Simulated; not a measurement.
Input file:

```yaml
crystal:
  lattice:
    - [0.0, 3.0845, 3.0845]
    - [3.0845, 0.0, 3.0845]
    - [3.0845, 3.0845, 0.0]
  atoms:
    - { symbol: Li, position: [0.0501621008, -0.0254125466, 0.0180628951] }
    - { symbol: Li, position: [0.25, 0.25, 0.25] }
    - { symbol: Ga, position: [0.5, 0.5, 0.5] }
    - { symbol: Ga, position: [0.75, 0.75, 0.75] }
basis:
  ecutwfc: 420
kpoints:
  mp_grid: { grid: [10, 10, 10] }
hamiltonian:
  xc: pbe
scf:
  occupations: { method: gaussian, width: 0.1 }
output:
  forces: true
  stress: true
  eigenvalues: true
```

Launched with
```bash
dft run input.yaml --threads 1 --pin off --max-ram 1331MiB --backend cpu --events-out ev --progress --plain --runs-dir out
```

All numbers below come from an electronic-structure code, DFT PBE, scalar-relativistic, plane waves, PAW.

Abridged output:

```
Pseudopotentials: kind: paw
Pseudopotential: Li, paw, valence charge 3, recommended cutoff 420 eV (normal)
Pseudopotential: Ga, paw, valence charge 13, recommended cutoff 420 eV (normal)
Functional definition: PBE
Crystal: 4 atoms, lattice volume = 58.693 Å³
Basis set: ecut = 420 eV, 1139 PW (Γ), exchange–correlation on 60×60×60 points (8 copies of the dense FFT grid, shifted against one another)
Bands: 20, of which v1, the nominal top of the filled ones, is band 16 counted from 1 (15 counted from 0)
Symmetry: 1 space group operations
Space group: P1 (ITA 1), of the structure as read, at distance tolerance 3.9e-5 Å
k-points: 504 of 1000 (time reversal used)
Initial density: superposition of atomic densities (neutral atoms: chi_scale 0, normalization atom), corrected by the library's trained network
Initial wavefunctions: pseudopotential atomic-orbital guess
Functional: x = pbe(κ = 0.804, μ = 0.21951497), c = pbe(β = 0.06672455)
SCF iter   1: F=—  HF=-7976.644573 eV  |F-HF|=—  |Δ(HF+E_count)|=         —  Δρ=1.75e-3  dr2=1.72e-3  ethr=1.77e-3  ⟨swp⟩=5.3  Hψ=43479  notcnv=0
SCF iter   2: F=—  HF=-7976.643786 eV  |F-HF|=—  |Δ(HF+E_count)|=   7.87e-4  Δρ=1.53e-3  dr2=1.07e-3  ethr=5.38e-6  ⟨swp⟩=2.0  Hψ=19728  notcnv=0
SCF iter   3: F=—  HF=-7976.643690 eV  |F-HF|=—  |Δ(HF+E_count)|=   9.66e-5  Δρ=6.65e-4  dr2=3.59e-4  ethr=3.35e-6  ⟨swp⟩=2.0  Hψ=15120  notcnv=0
SCF iter   4: F=—  HF=-7976.643595 eV  |F-HF|=—  |Δ(HF+E_count)|=   9.44e-5  Δρ=3.06e-4  dr2=2.67e-5  ethr=1.12e-6  ⟨swp⟩=2.0  Hψ=12118  notcnv=0
SCF iter   5: F=—  HF=-7976.643583 eV  |F-HF|=—  |Δ(HF+E_count)|=   1.28e-5  Δρ=4.91e-5  dr2=2.93e-6  ethr=8.34e-8  ⟨swp⟩=2.0  Hψ=15732  notcnv=0
SCF iter   6: F=—  HF=-7976.643582 eV  |F-HF|=—  |Δ(HF+E_count)|=   9.68e-7  Δρ=2.80e-5  dr2=2.60e-7  ethr=9.16e-9  ⟨swp⟩=2.0  Hψ=17164  notcnv=0
SCF iter   7: F=-7976.643581 eV  HF=-7976.643581 eV  |F-HF|=7.69e-8  |Δ(HF+E_count)|=   1.39e-7  Δρ=1.50e-5  dr2=7.56e-8  ethr=3.13e-10  ⟨swp⟩=5.2  Hψ=44320  notcnv=0
SCF 1 converged in 7 iterations: F = -7976.643581 eV  dr2 = 7.56e-8
SCF converged after 7 iterations
Free energy (F): -7976.643581 eV
Harris-Foulkes:  -7976.643581 eV  (|F-HF|=7.69e-8)
Internal energy: -7976.639365 eV  (E = F + TS)
E sigma→0 (E₀):  -7976.641473 eV
Entropy (-TS):   -0.004216 eV (-1.054 meV/atom)
Fermi energy:    8.494156 eV
--- Per-component energies (eV) ---
  E_band       = -264.812303
  E_kinetic    = 277.406737
  E_local      = -4217.131366  (includes V_loc(G=0)·N_el)
  E_nonlocal   = 778.963697
  E_hartree    = 1941.493730
  E_xc         = -161.441835
  E_vxc        = -146.013028  (∫ρ·V_xc dr)
  E_paw        = -4015.672329  (= ΣΔE_a)
  E_vpaw       = -841.038856  (= ΣTr[D̂ρ^β])
  E_aug_tail   = -0.000228  (compensation charges beyond the density's cutoff)
  E_ewald      = -2580.257772
  E_smearing   = -0.004216  (= −TS)
--- Forces (eV/Å), atoms counted from 1 ---
  atom   1  Li     0.08980020    -0.51740671    -0.20435067
  atom   2  Li     0.01090737     0.18888950     0.06389121
  atom   3  Ga     0.00888504     0.06442126     0.01309244
  atom   4  Ga    -0.10959877     0.26408556     0.12736377
--- Stress (GPa, compression-positive) ---
        2.137284      -0.156135      -0.119627
       -0.156135       2.281351       0.369905
       -0.119627       0.369905       2.146075
  P = ⅓ Tr σ = 2.1882 GPa (21.882 kbar)
--- Band table (eV; the first three rows and the last of 504) ---
  k-point 0: bands = ["-38.8648", "-38.8058", "-7.0756", "-7.0737", "-7.0711", "-7.0501", "-7.0499", "-6.8338", "-6.8282", "-6.8248", "-6.7797", "-6.7793", "-2.0364", "8.9130", "8.9431", "8.9654", "9.1589", "9.3310", "9.5231", "9.7008"]
  k-point 1: bands = ["-38.8640", "-38.8066", "-7.0849", "-7.0808", "-7.0720", "-7.0378", "-7.0373", "-6.8369", "-6.8305", "-6.8289", "-6.7776", "-6.7762", "-1.9395", "7.1563", "8.4528", "8.5144", "9.1658", "10.0233", "10.2106", "11.1525"]
  k-point 2: bands = ["-38.8617", "-38.8088", "-7.0953", "-7.0909", "-7.0683", "-7.0206", "-7.0203", "-6.8425", "-6.8364", "-6.8352", "-6.7739", "-6.7709", "-1.6537", "5.3834", "7.9248", "8.0456", "8.9199", "10.4906", "10.4984", "12.0734"]
  k-point 503: bands = ["-38.8430", "-38.8272", "-7.0989", "-7.0948", "-7.0569", "-7.0124", "-7.0095", "-6.8476", "-6.8371", "-6.8368", "-6.7731", "-6.7678", "-0.3389", "2.1411", "7.3691", "7.5392", "8.4524", "9.2940", "9.4307", "13.4501"]
```

Self-consistency was reached.

The PBE single point behind this (4 atoms in its input) took 18 s (wall time) on one thread (processor not recorded). The program was a development build.
